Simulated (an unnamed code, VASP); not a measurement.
One calculation of MoP, two programs

File INCAR:

```
SYSTEM = MoP
ALGO = Normal
EDIFF = 1E-6
ENCUT = 520
GGA = PE
ISIF = 2
ISMEAR = 0
LASPH = .TRUE.
LCHARG = .TRUE.
LELF = .TRUE.
LREAL = .FALSE.
LVHAR = .TRUE.
LWAVE = .FALSE.
NELM = 60
PREC = Accurate
SIGMA = 0.1
```

File KPOINTS:

```
k-points
0
G
  10 10 8
  0 0 0
```

File POSCAR:

```
MoP
3.223
    1.000000000000      0.000000000000      0.000000000000
   -0.500000000000      0.866025403785      0.000000000000
    0.000000000000      0.000000000000      0.990071362085
Mo P
1 1
Direct
    0.0000000000      0.0000000000      0.0000000000
    0.3333333333      0.6666666667      0.5000000000
```

The input input.yaml:

```yaml
crystal:
  lattice:
    - [3.223, 0.0, 0.0]
    - [-1.6115, 2.7911998764, 0.0]
    - [0.0, 0.0, 3.191]
  atoms:
    - { symbol: Mo, position: [0.0, 0.0, 0.0] }
    - { symbol: P, position: [0.3333333333, 0.6666666667, 0.5] }
hamiltonian:
  xc: pbe
  pseudopotentials: { kind: paw }
kpoints:
  mp_grid: { grid: [10, 10, 8] }
scf:
  occupations: { method: gaussian, width: 0.1 }
output:
  forces: true
  stress: true
  eigenvalues: true
```

Alike in both runs: task single point; functional PBE; k mesh 10 × 10 × 8; occupations gaussian, width 0.1 eV; no spin polarisation.

```csv
,VASP,unnamed code
version,VASP 6.6.1,unnamed code
potentials or method,"VASP PAW PBE potentials, release 54 (Mo_sv, P)",unnamed-code PAW
plane-wave cutoff (eV),520,420
valence electrons in the cell,19,19
```

VASP gave:

| Item | Value |
| --- | --- |
| gap on the k mesh at the Fermi level (eV) | none |
| pressure (GPa) | 2.7 |
| largest component of the traceless stress (GPa) | 0.43 |

Question: What did the unnamed code give for the same quantities?

Answer: gap on the k mesh at the Fermi level (eV): none; pressure (GPa): 2.6; largest component of the traceless stress (GPa): 0.42.

A gap of «none» marks a metal or a gap that the smearing closes. With one functional, cell and mesh, what is left measures potentials, basis and numerics.

Run times:

|  | VASP | unnamed code |
| --- | --- | --- |
| wall time | not given | 4.7 s |
| run on | 1 core | 2 threads |
| processor | Intel Xeon Platinum 8488C (Sapphire Rapids) | Intel Xeon at 2.5 GHz (Skylake/Cascade Lake) |
| launch command | `mpirun -np 1 vasp_std > vasp.out` | `dft run input.yaml --threads 2 --pin off --max-ram 5632MiB --backend cpu --events-out ev --progress --plain --runs-dir out` |

Each time is that of a single run on a host shared with other jobs, which can slow it. A time includes anything else that the run computed. The unnamed code was a development build.
